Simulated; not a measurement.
## LiPb: strain energy, fitted

LiPb, Pm-3m, a = 3.575 Å. The structure is a COD entry; whether it is the stable form wasn't checked. The program: PBE, PAW, 420 eV, Γ-centred 9×9×6 mesh on 6 atoms, Gaussian smearing 0.10 eV; no spin polarisation. Series: shear of c along a, cell held, atoms fixed by symmetry; x is the strain in per cent (engineering shear). The axes a, b, c are those of the computed cell (5.055, 5.055, 6.194 Å), along [1 0 1], [-1 1 0], [-1 -1 1] of the cell named above. y is the free energy over the unstrained cell, V0 = 22.847 Å³/atom. Symmetry makes y even in x.

| x (%) | y (meV/atom) |
| --- | --- |
| 0.0 | 0.00 |
| 1.0 | 0.06 |
| 2.0 | 0.23 |
| 3.0 | 0.56 |
| 4.0 | ? |
| 6.0 | 2.90 |

Fit y = c2 x² + c4 x⁴ to the other rows, turn c2 into a modulus, and predict the missing energy.

Least squares on the rows shown. y = 0.05584 x² + 0.0006865 x⁴. In eV per unit strain² c2 is 0.5584; this is the shear stiffness (E = ½ C V0 γ²): 2 × 0.5584 × 160.2 / (22.847) = 7.8 GPa. Energies this small carry numerical noise of a few hundredths of a meV. At x = 4.0 the fit asked for gives 1.07 meV/atom. The run gave 1.08 meV/atom, so the fit is 0.01 meV/atom too low, a small miss on the scale of the series.

Spin–orbit coupling is left out, which can shift energies with elements as heavy as these.

Time and hardware: 6 of the runs behind this (PBE single point; inputs of 6 atoms) took 13 to 62 s of wall time each (median 62 s), on one thread (processor not recorded). The program was a development build.
